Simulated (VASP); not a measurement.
**CuAu3: equation of state with PBE**

Crystal: CuAu3.

```
Au Cu
1.0
     3.98000    0.00000    0.00000
     0.00000    3.98000    0.00000
     0.00000    0.00000    3.98000
Au Cu
3 1
Direct
  0.50000 0.50000 0.00000
  0.50000 0.00000 0.50000
  0.00000 0.50000 0.50000
  0.00000 0.00000 0.00000
```

```yaml
Program: VASP 6.6.1
Task: equation of state
Functional: PBE
Potentials_or_basis: VASP PAW PBE potentials, release 64 (Au, Cu)
Cutoff: 520 eV
k_mesh: 7 × 7 × 7
Occupations: fermi-dirac, width 0.05 eV
Spin: no spin polarisation
```

The equilibrium volume is 16.53 Å³/atom, the bulk modulus is 140 GPa and the pressure derivative of the bulk modulus is 5.9.

Energy against volume, from the lowest point:
```tsv
volume (Å³/atom)	energy (meV/atom)
14.816	99.54
15.131	63.05
15.446	35.92
15.761	17.00
16.076	5.33
16.392	0.00
16.707	0.21
```

All runs of the series together: 5.2 min on 1 thread of Intel(R) Xeon(R) Platinum 8488C (Sapphire Rapids), with other jobs on the host.

The run has no spin-orbit coupling, so splittings on Au are missing. Zero-point motion and thermal expansion aren't in these numbers.
